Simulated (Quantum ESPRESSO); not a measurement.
Runs of Quantum ESPRESSO 7.5 on TiSeS. Symmetry: P3m1, No. 156, trigonal system. Conventional cell: a = 3.488 Å, b = 3.488 Å, c = 6.182 Å, α = 90.00°, β = 90.00°, γ = 120.00°. Around Se (site symmetry 3m) lie 3 Ti at 2.57 Å. Ti (site symmetry 3m) has 3 S at 2.41 Å and 3 Se at 2.57 Å as nearest neighbours. S (site symmetry 3m) is surrounded by 3 Ti at 2.41 Å. The cell comes from a database or a generator and needn't be the stable form of this composition.

| task | level | potentials or basis | cell | k mesh | cutoff (eV) | SCF threshold | symmetry | form of the LDA correlation | gap on the mesh (eV) | pressure (GPa) | V0 of scaled cells (Å³/atom) | B0 (GPa) | largest force (eV/Å) |
| --- | --- | --- | --- | --- | --- | --- | --- | --- | --- | --- | --- | --- | --- |
| band structure | PBEsol | GBRV 1.5 PBEsol | as given | 9 × 9 × 5 | 612 | 6e-10 Ry | - | - | none | -2.8 | - | - | 0.16 |
| single point | PBEsol | GBRV 1.5 PBEsol | atoms moved at random, drawn with an rms of 0.05 Å | 9 × 9 × 5 | 612 | 6e-10 Ry | - | - | none | -2.5 | - | - | 0.65 |
| single point | PBEsol | GBRV 1.5 PBEsol | as given | 9 × 9 × 5 | 612 | 6e-10 Ry | - | - | none | -2.8 | - | - | 0.16 |
| equation of state | r2SCAN | SG15 PBE 1.2 | as given | 6 × 6 × 4 | 952 | 1e-08 Ry | off | - | - | - | 21.77 | 87 | - |
| band structure | r2SCAN | SG15 PBE 1.2 | as given | 7 × 7 × 4 | 952 | 1e-08 Ry | off | - | none | 0.2 | - | - | (b) |
| band structure | LDA | GBRV 1.5 LDA | as given | 9 × 9 × 5 | 612 | 6e-10 Ry | - | PZ81 | none | -5.2 | - | - | (a) |
| equation of state | PBEsol | GBRV 1.5 PBEsol | as given | 9 × 9 × 5 | 612 | 6e-10 Ry | - | - | - | - | 21.01 | 90 | - |

Alike in all rows: no spin polarisation; smearing fermi-dirac 0.05 eV.

Task: Fill in the values left out.

Result: (a) 0.31; (b) 0.07.

Caveats: this functional lacks dispersion, which binds the layers, so the pressure and a relaxed spacing across them are unreliable (some runs); the potentials were made for another functional, which shifts forces and pressure (some runs); the cell was scaled at fixed shape and fractional positions, which overstates the stiffness of a crystal with free parameters, most of all of layers and chains (some runs); some levels on the path didn't converge (some runs).

A k mesh can miss the band edges, and the runs leave out spin-orbit coupling on Se.

A gap of «none» marks a metal or a gap under the smearing width.

Wall-clock times with 3 atoms in the input: PBEsol single point (2 runs), 44 to 97 s each; PBEsol band structure, 73 s; LDA band structure, 82 s; PBEsol equation of state, 4.2 min; r2SCAN band structure, 6.1 min; r2SCAN equation of state, 26 min. They ran on 2 MPI ranks of Intel Xeon Platinum 8259CL (Skylake/Cascade Lake). Launch command of the longest: `OMP_NUM_THREADS=1 mpirun -n 2 pw.x -nk 2 -in pw.in > pw.out`. Each time covers all that its run computed. The hosts were shared, so the times are rough.
